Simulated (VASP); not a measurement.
# SiO2 (Quartz) (P3_121) in VASP: further runs, part 2 of 2

VASP 6.6.1. Earlier steps stand in the parts before.

### Step 4. Relaxation of cell and atoms, PBE+D3(BJ)

INCAR

```
PREC = Accurate
ENCUT = 600
EDIFF = 1E-6
ISMEAR = 0
SIGMA = 0.03
LREAL = F
LASPH = T
NELM = 80
ALGO = Normal
ISIF = 3
LWAVE = F
LCHARG = F
GGA = PE
IVDW = 12
IBRION = 2
NSW = 90
EDIFFG = -0.01
KPAR = 4
```

KPOINTS

```
Automatic mesh
0
Gamma
  6 6 5
```

POSCAR

```
SiO2
1.0
    4.9158000000      0.0000000000      0.0000000000
   -2.4579000000      4.2572076799      0.0000000000
    0.0000000000      0.0000000000      5.4091000000
Si O
3 6
Direct
    0.5303000000      0.0000000000      0.3333333333
    0.0000000000      0.5303000000      0.6666666667
    0.4697000000      0.4697000000      0.0000000000
    0.1462000000      0.4142000000      0.8810000000
    0.5858000000      0.7320000000      0.2143333333
    0.2680000000      0.8538000000      0.5476666667
    0.4142000000      0.1462000000      0.1190000000
    0.7320000000      0.5858000000      0.7856666667
    0.8538000000      0.2680000000      0.4523333333
```

Potentials or basis: VASP PAW PBE potentials, release 64 (Si, O).

Started as:

```console
> cat potpaw_PBE.64/Si/POTCAR potpaw_PBE.64/O/POTCAR > POTCAR
> mpirun -np 4 vasp_std > vasp.out
```

OUTCAR:

```text
PREC = Accurate
   ENCUT = 600
   EDIFF = 1E-6
   ISMEAR = 0
   LREAL = F
   LASPH = T
   NELM = 80
   ISIF = 3
   GGA = PE
   IVDW = 12
   IBRION = 2
   NSW = 90
   EDIFFG = -0.01
 IVDW          = 12

 ion  position               nearest neighbor table
   1  0.530  0.000  0.333-   5 1.61   9 1.61   7 1.61   6 1.61   3 3.06   3 3.06   2 3.06   2 3.06

   2  0.000  0.530  0.667-   6 1.61   8 1.61   4 1.61   9 1.61   3 3.06   3 3.06   1 3.06   1 3.06

   3  0.470  0.470  0.000-   7 1.61   4 1.61   5 1.61   8 1.61   1 3.06   1 3.06   2 3.06   2 3.06

   4  0.146  0.414  0.881-   3 1.61   2 1.61
   5  0.586  0.732  0.214-   1 1.61   3 1.61
   6  0.268  0.854  0.548-   2 1.61   1 1.61
   7  0.414  0.146  0.119-   3 1.61   1 1.61
   8  0.732  0.586  0.786-   2 1.61   3 1.61
   9  0.854  0.268  0.452-   1 1.61   2 1.61

  LATTYP: Found a hexagonal cell.
 ALAT       =     4.9158000000
 C/A-ratio  =     1.1003498922

  Lattice vectors:

 A1 = (   4.9158000000,   0.0000000000,   0.0000000000)
 A2 = (  -2.4579000000,   4.2572076799,   0.0000000000)
 A3 = (   0.0000000000,   0.0000000000,   5.4091000000)

Analysis of symmetry for initial positions (statically):
=====================================================================
 Subroutine PRICEL returns:
 Original cell was already a primitive cell.

 Routine SETGRP: Setting up the symmetry group for a
 hexagonal supercell.

 Subroutine GETGRP returns: Found  6 space group operations
 (whereof  2 operations were pure point group operations)
 out of a pool of 24 trial point group operations.

The static configuration has the point symmetry C_2 .
 The point group associated with its full space group is D_3 .

Analysis of symmetry for dynamics (positions and initial velocities):
=====================================================================
 Subroutine PRICEL returns:
 Original cell was already a primitive cell.

 Routine SETGRP: Setting up the symmetry group for a
 hexagonal supercell.

 Subroutine GETGRP returns: Found  6 space group operations
 (whereof  2 operations were pure point group operations)
 out of a pool of 24 trial point group operations.

The dynamic configuration has the point symmetry C_2 .
 The point group associated with its full space group is D_3 .

 Subroutine INISYM returns: Found  6 space group operations
 (whereof  2 operations are pure point group operations),
 and found     1 'primitive' translations

----------------------------------------------------------------------------------------

                                     Primitive cell

  volume of cell :     113.1994

  direct lattice vectors                    reciprocal lattice vectors
     4.915800000  0.000000000  0.000000000     0.203425689  0.117447876  0.000000000
    -2.457900000  4.257207680  0.000000000     0.000000000  0.234895752  0.000000000
     0.000000000  0.000000000  5.409100000     0.000000000  0.000000000  0.184873639

  length of vectors
     4.915800000  4.915800000  5.409100000     0.234895752  0.234895752  0.184873639

  position of ions in fractional coordinates (direct lattice)
     0.530300000  0.000000000  0.333333333
     1.000000000  0.530300000  0.666666667
     0.469700000  0.469700000  0.000000000
     0.146200000  0.414200000  0.881000000
     0.585800000  0.732000000  0.214333333
     0.268000000  0.853800000  0.547666667
[... 67 lines left out ...]
  0.166667  0.166667  0.400000     12.000000
 [... further k-points ...]
   k-points           NKPTS =     27   k-points in BZ     NKDIM =     27   number of bands    NBANDS=     29
   number of dos      NEDOS =    301   number of ions     NIONS =      9
   total plane-waves  NPLWV =  76800
   dimension x,y,z NGX =    40 NGY =   40 NGZ =   48
   dimension x,y,z NGXF=    80 NGYF=   80 NGZF=   96
   ions per type =               3   6
   NGX,Y,Z   is equivalent  to a cutoff of  13.53, 13.53, 14.75 a.u.
   NGXF,Y,Z  is equivalent  to a cutoff of  27.05, 27.05, 29.51 a.u.
 SYSTEM =  unknown system
   PREC   = accura    normal or accurate (medium, high low for compatibility)
   ISTART =      0    job   : 0-new  1-cont  2-samecut
   ICHARG =      2    charge: 1-file 2-atom 10-const
   ISPIN  =      1    spin polarized calculation?
   LNONCOLLINEAR =      F non collinear calculations
   LSORBIT =      F    spin-orbit coupling
   LASPH  =      T    aspherical Exc in radial PAW
   ENCUT  =  600.0 eV  44.10 Ry    6.64 a.u.   9.82  9.82 10.80*2*pi/ulx,y,z
   NELM   =     80;   NELMIN=  2; NELMDL= -5     # of ELM steps
   EDIFF  = 0.1E-05   stopping-criterion for ELM
   LREAL  =      F    real-space projection
   EDIFFG = -.1E-01   stopping-criterion for IOM
   NSW    =     90    number of steps for IOM
   IBRION =      2    ionic relax: 0-MD 1-quasi-New 2-CG
   NFREE  =      1    steps in history (QN), initial steepest desc. (CG)
   ISIF   =      3    stress and relaxation
   ISYM   =      2    0-nonsym 1-usesym 2-fastsym
   POTIM  = 0.5000    time-step for ionic-motion
   TEBEG  =    0.0;   TEEND  =   0.0 temperature during run
   PSTRESS=    0.0 pullay stress
   NELECT =      48.0000    total number of electrons
   NUPDOWN=      -1.0000    fix difference up-down
   EMIN   =  10.00;   EMAX   =-10.00  energy-range for DOS
   EFERMI =   0.00;   METHOD = LEGACY
   ISMEAR =     0;   SIGMA  =   0.03  broadening in eV -4-tet -1-fermi 0-gaus
   EFERMI_NEDOS =   21; number of points for ismear=-14 and -15
   IALGO  =     38    algorithm
   IMIX   =      4    mixing-type and parameters
     AMIX     =   0.40;   BMIX     =  1.00
     AMIX_MAG =   1.60;   BMIX_MAG =  1.00
  volume/ion in A,a.u.               =      12.58        84.88
  Fermi-wavevector in a.u.,A,eV,Ry     =   1.229912  2.324196 20.581295  1.512683
  Thomas-Fermi vector in A             =   2.364781
   LORBIT       =      0    0 simple, 1 ext, 2 COOP (PROOUT), +10 PAW based schemes
   GGA     = PE    functional components
   LHFCALC =     F    Hartree Fock is set to
   AEXX    =    0.0000 exact exchange contribution
   IVDW    =    12    specifies the selected vdW correction
   LEPSILON=     F    determine dielectric tensor
   LRPA    =     F    only Hartree local field effects (RPA)
 conjugate gradient relaxation of ions
 non-spin polarized calculation
 Gauss-broadening in eV      SIGMA  =   0.03
  energy-cutoff  :      600.00
  volume of cell :      113.20
 maximum number of plane-waves:      3799
 NGX is ok and might be reduce to    40
   NGX = 19   NGY = 19   NGZ = 21

--------------------------------------- Ionic step        1  -------------------------------------------

 number of electron      48.0000008 magnetization

 Free energy of the ion-electron system (eV)
  ---------------------------------------------------
  ext. energy  EPLUGINS =         0.00000000
  ---------------------------------------------------
  free energy    TOTEN  =       -71.05295703 eV

  energy without entropy =      -71.05295703  energy(sigma->0) =      -71.05295703

------------------------ aborting loop because EDIFF is reached ----------------------------------------

 Edisp (eV)   -1.28519

 E8    (eV) :    -0.4358
[... 38 lines left out ...]
--------------------------------------- Ionic step        2  -------------------------------------------

 number of electron      47.9999993 magnetization

 E-fermi :   0.8585     XC(G=0):  -8.9809

 val. band max:        0.6802415159   @ k =   0.3333   0.3333   0.0000
 cond. band min:       6.1771761068   @ k =   0.0000   0.0000   0.0000
 fundamental gap:      5.4969345909
 Fermi energy:         0.8585455793

 k-point     1 :       0.0000    0.0000    0.0000
  band No.  band energies     occupation
      1     -18.4210      2.00000
      2     -17.0116      2.00000
      3     -17.0116      2.00000
      4     -16.4060      2.00000
      5     -16.4055      2.00000
      6     -16.4055      2.00000
[... 846 lines left out ...]
  FREE ENERGIE OF THE ION-ELECTRON SYSTEM (eV)
  ---------------------------------------------------
  free  energy   TOTEN  =       -72.3861940161 eV

  energy  without entropy=      -72.3861940161  energy(sigma->0) =      -72.38619402

[... ionic steps 4 to 21 ...]

--------------------------------------- Ionic step       22  -------------------------------------------

 number of electron      47.9999987 magnetization

------------------------ aborting loop because EDIFF is reached ----------------------------------------
[... 89 lines left out ...]
--------------------------------------- Ionic step       24  -------------------------------------------

 number of electron      47.9999987 magnetization

 Free energy of the ion-electron system (eV)
  ---------------------------------------------------
  ext. energy  EPLUGINS =         0.00000000
  ---------------------------------------------------
  free energy    TOTEN  =       -71.10622499 eV

  energy without entropy =      -71.10622499  energy(sigma->0) =      -71.10622499

 E-fermi :   1.2459     XC(G=0):  -9.2483

 val. band max:        1.0992251384   @ k =   0.3333   0.3333   0.0000
 cond. band min:       6.9458799175   @ k =   0.0000   0.0000   0.0000
 fundamental gap:      5.8466547791
 Fermi energy:         1.2458939499

 k-point     1 :       0.0000    0.0000    0.0000
  band No.  band energies     occupation
      1     -18.2186      2.00000
      2     -16.7201      2.00000
      3     -16.7201      2.00000
      4     -16.0674      2.00000
      5     -16.0674      2.00000
      6     -16.0614      2.00000
[... 799 lines left out ...]
  FREE ENERGIE OF THE ION-ELECTRON SYSTEM (eV)
  ---------------------------------------------------
  free  energy   TOTEN  =       -72.3937627053 eV

  energy  without entropy=      -72.3937627053  energy(sigma->0) =      -72.39376271

 reached required accuracy - stopping structural energy minimisation
```

It took 5.4 min on 4 MPI ranks of Intel Xeon 6975P-C (Granite Rapids), shared host; peak memory 0.33 GiB.

Results:

* Free energy: -72.3938 eV
* Energy gained by relaxing: 6.2 meV/atom
* Ionic steps: 24
* Pressure after relaxing: 0.0 GPa
* Largest force after relaxing: 0.009 eV/Å
* Band gap on the k mesh: 5.85 eV, indirect (least direct gap 6.12 eV)
* Dispersion energy per atom: -0.143 eV

Forces in eV/Å, atoms in the order of the input:
```
Si   0.009  0.000  0.000
Si  -0.005  0.008  0.000
Si  -0.005 -0.008  0.000
O    0.003 -0.001  0.004
O    0.000  0.003  0.004
O   -0.002 -0.002  0.004
O   -0.002  0.002 -0.004
O    0.003  0.001 -0.004
O    0.000 -0.003 -0.004
```

The path:
| step | energy change (eV) | largest force (eV/Å) | pressure (GPa) | volume (Å³) |
| --- | --- | --- | --- | --- |
| 1 | 0.0000 | 0.3867 | 4.96 | 113.20 |
| 2 | 0.0502 | 0.3890 | -6.75 | 119.70 |
| 3 | -0.0480 | 0.0546 | -0.21 | 115.81 |
| 4 | -0.0480 | 0.0609 | -0.11 | 115.76 |
| 5 | -0.0490 | 0.0478 | -0.07 | 115.60 |
| 6 | -0.0503 | 0.0370 | 0.02 | 115.13 |
| 7 | -0.0503 | 0.0416 | 0.04 | 115.06 |
| 8 | -0.0509 | 0.0738 | -0.12 | 114.99 |
| 9 | -0.0510 | 0.0948 | -0.19 | 114.97 |
| 10 | -0.0511 | 0.0908 | -0.20 | 114.95 |
| 11 | -0.0516 | 0.0792 | -0.23 | 114.88 |
| 12 | -0.0524 | 0.0584 | -0.29 | 114.74 |
| 13 | -0.0534 | 0.0392 | -0.42 | 114.47 |
| 14 | -0.0531 | 0.1097 | -0.69 | 113.92 |
| 15 | -0.0536 | 0.0596 | -0.53 | 114.24 |
| 16 | -0.0544 | 0.0431 | -0.19 | 113.87 |
| 17 | -0.0546 | 0.0379 | 0.10 | 113.55 |
| 18 | -0.0549 | 0.0348 | 0.07 | 113.51 |
| 19 | -0.0554 | 0.0251 | 0.01 | 113.38 |
| 20 | -0.0552 | 0.0446 | -0.14 | 113.13 |
| 21 | -0.0555 | 0.0184 | -0.05 | 113.28 |
| 22 | -0.0555 | 0.0546 | 0.04 | 113.19 |
| 23 | -0.0556 | 0.0148 | -0.01 | 113.24 |
| 24 | -0.0556 | 0.0094 | 0.04 | 113.20 |

Final structure:
```yaml
crystal:
  lattice:
    - [4.90839, 0.00000, 0.00000]
    - [-2.45420, 4.25079, 0.00000]
    - [0.00000, 0.00000, 5.42545]
  atoms:
    - { symbol: Si, position: [0.53438, 0.00000, 0.33333] }
    - { symbol: Si, position: [0.00000, 0.53438, 0.66667] }
    - { symbol: Si, position: [0.46562, 0.46562, 0.00000] }
    - { symbol: O, position: [0.13544, 0.41013, 0.88711] }
    - { symbol: O, position: [0.58987, 0.72531, 0.22045] }
    - { symbol: O, position: [0.27469, 0.86456, 0.55378] }
    - { symbol: O, position: [0.41013, 0.13544, 0.11289] }
    - { symbol: O, position: [0.72531, 0.58987, 0.77955] }
    - { symbol: O, position: [0.86456, 0.27469, 0.44622] }
```

Levels at points of the mesh, in eV from the valence-band top:
| k point | band 20 | band 21 | band 22 | band 23 | band 24 | band 25 | band 26 | band 27 | band 28 | band 29 |
| --- | --- | --- | --- | --- | --- | --- | --- | --- | --- | --- |
| (0.00, 0.00, 0.00) | -1.02 | -1.02 | -0.81 | -0.27 | -0.27 | 5.85 | 9.19 | 9.19 | 9.78 | 9.78 |
| (0.50, 0.00, 0.00) | -1.06 | -0.97 | -0.70 | -0.27 | -0.05 | 8.11 | 8.88 | 9.47 | 9.54 | 10.57 |

Caveat: an odd mesh through Γ misses points on the zone boundary, where band edges often lie.

### Step 5. Relaxation of cell and atoms, PBE+D3(BJ)

Edit INCAR of step 4 so:

```diff
@@ -2,3 +2,3 @@
 ENCUT = 600
-EDIFF = 1E-6
+EDIFF = 1E-7
 ISMEAR = 0
@@ -16,3 +16,3 @@
 NSW = 90
-EDIFFG = -0.01
+EDIFFG = -0.005
 KPAR = 4
```

KPOINTS is that of step 4.

POSCAR

```
SiO2                                    
1.0
    4.9083931400     -0.0000000000     -0.0000000000
   -2.4541965700      4.2507931510      0.0000000000
    0.0000000000     -0.0000000000      5.4254508546
  Si              O             
     3     6
Direct
     0.5343757851453089    0.0000000000000000    0.3333333332999970
     0.0000000000000000    0.5343757851453088    0.6666666667000030
     0.4656242148546909    0.4656242148546912    0.0000000000000000
     0.1354368469217754    0.4101283736717304    0.8871126391991758
     0.5898716263282703    0.7253084732500453    0.2204459724991732
     0.2746915267499543    0.8645631530782240    0.5537793058991788
     0.4101283736717302    0.1354368469217758    0.1128873608008239
     0.7253084732500447    0.5898716263282696    0.7795540275008271
     0.8645631530782247    0.2746915267499546    0.4462206941008209
```

Started as:

```console
> cat potpaw_PBE.64/Si/POTCAR potpaw_PBE.64/O/POTCAR > POTCAR
> mpirun -np 4 vasp_std > vasp.out
```

It took 93 s on 4 MPI ranks of Intel Xeon 6975P-C (Granite Rapids), shared host; peak memory 0.32 GiB.

The run converged. Its results:

```
Free energy                            : -72.3938 eV
Relaxed volume                         : 12.58 Å³/atom
Relaxed cell                           : a = 4.911 Å, b = 4.911 Å, c = 5.420 Å, α = 90.00°, β = 90.00°, γ = 120.00°
Space group after relaxing (to 0.05 Å) : P3_121 (No. 152)
Energy gained by relaxing              : 0.0 meV/atom
Ionic steps                            : 6
Pressure after relaxing                : 0.0 GPa
Largest force after relaxing           : 0.003 eV/Å
Band gap on the k mesh                 : 5.84 eV, indirect (least direct gap 6.12 eV)
Dispersion energy per atom             : -0.143 eV
```

Forces on the atoms (eV/Å):
```
Si  -0.003  0.000  0.000
Si   0.002 -0.003  0.000
Si   0.002  0.003  0.000
O    0.000  0.001  0.002
O   -0.001  0.000  0.002
O    0.001  0.000  0.002
O    0.001  0.000 -0.002
O    0.000 -0.001 -0.002
O   -0.001  0.000 -0.002
```

Final structure:
```yaml
crystal:
  lattice:
    - [4.91124, 0.00000, 0.00000]
    - [-2.45562, 4.25326, 0.00000]
    - [0.00000, 0.00000, 5.42028]
  atoms:
    - { symbol: Si, position: [0.53453, 0.00000, 0.33333] }
    - { symbol: Si, position: [0.00000, 0.53453, 0.66667] }
    - { symbol: Si, position: [0.46547, 0.46547, 0.00000] }
    - { symbol: O, position: [0.13548, 0.41015, 0.88715] }
    - { symbol: O, position: [0.58985, 0.72532, 0.22049] }
    - { symbol: O, position: [0.27468, 0.86452, 0.55382] }
    - { symbol: O, position: [0.41015, 0.13548, 0.11285] }
    - { symbol: O, position: [0.72532, 0.58985, 0.77951] }
    - { symbol: O, position: [0.86452, 0.27468, 0.44618] }
```

Levels at points of the mesh, in eV from the valence-band top:
| k point | band 22 | band 23 | band 24 | band 25 | band 26 | band 27 |
| --- | --- | --- | --- | --- | --- | --- |
| (0.00, 0.00, 0.00) | -0.81 | -0.28 | -0.28 | 5.84 | 9.19 | 9.19 |
| (0.50, 0.00, 0.00) | -0.70 | -0.27 | -0.05 | 8.11 | 8.88 | 9.47 |

Caveat: an odd mesh through Γ misses points on the zone boundary, where band edges often lie.
